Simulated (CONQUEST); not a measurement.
The system is RhPb.

```
Pb Rh
1.0
     4.42800    0.00000    0.00000
     0.00000    5.67800    0.00000
     0.00000    0.00000    9.83458
Pb Rh
6 6
Cartesian
  0.0000 0.0000 0.0000
  0.0000 2.8390 4.9173
  2.2140 0.0000 6.5564
  2.2140 2.8390 1.6391
  2.2140 0.0000 3.2782
  2.2140 2.8390 8.1955
  0.0000 0.0000 4.9173
  0.0000 2.8390 0.0000
  0.0000 1.4195 7.3759
  0.0000 4.2585 2.4586
  0.0000 1.4195 2.4586
  0.0000 4.2585 7.3759
```

```yaml
Program: CONQUEST 1.3
Task: single point
Functional: PBE
Potentials_or_basis: PseudoDojo NC PBE, DZP, grid cutoff 120 Ha
k_mesh: 6 × 5 × 3
Occupations: fermi-dirac, width 0.05 eV
Spin: no spin polarisation
```

On this cell: pressure 8.5 GPa; largest force 0.008 eV/Å; band gap on the k mesh none (metal or under the smearing width).

The same run follows on a disturbed copy (atoms moved at random, drawn with an rms of 0.05 Å):

```
Pb Rh
1.0
     4.42800    0.00000    0.00000
     0.00000    5.67800    0.00000
     0.00000    0.00000    9.83458
Pb Rh
6 6
Direct
  0.99513 0.49930 0.49875
  0.99513 0.99930 0.99875
  0.49681 0.00170 0.66870
  0.49681 0.50170 0.16870
  0.50716 0.00207 0.33228
  0.50716 0.50207 0.83228
  0.00583 0.00266 0.50061
  0.00583 0.50266 0.00061
  0.98909 0.24709 0.75397
  0.98909 0.74709 0.25397
  0.00635 0.25529 0.24972
  0.00635 0.75529 0.74972
```

Problem. What does the disturbed cell give?

Solution. The energy (extrapolated to zero smearing) moves by +7.1 meV/atom; pressure 8.8 GPa; largest force 0.585 eV/Å; band gap on the k mesh none (metal or under the smearing width).

Forces in eV/Å, atoms in the order of the input:
```
Pb   0.062  0.056  0.366
Pb   0.062  0.056  0.366
Pb   0.270  0.047 -0.226
Pb   0.270  0.047 -0.226
Pb  -0.568  0.062  0.107
Pb  -0.568  0.062  0.107
Rh  -0.060  0.094  0.010
Rh  -0.060  0.094  0.010
Rh   0.417  0.325 -0.232
Rh   0.417  0.325 -0.232
Rh  -0.101 -0.575 -0.039
Rh  -0.101 -0.575 -0.039
```

Stress tensor (GPa, compression positive):
```
10.44  0.01 -0.01
 0.01  8.35 -0.02
-0.01 -0.02  7.72
```

The forces don't sum to zero, so they hold noise of the program's grid.

Caveats: the box holds several primitive cells, so bands are folded and the points are those of the box's own zone; the basis of atomic orbitals isn't converged, which shifts pressures, moduli and gaps.

Cost: of two timed runs behind this (PBE single point), the shorter needed 3.1 min of wall time and the longer 3.3 min, on one thread of Intel Xeon 6975P-C (Granite Rapids). Launch command: `OMP_NUM_THREADS=1 Conquest`. The hosts were shared with other jobs.
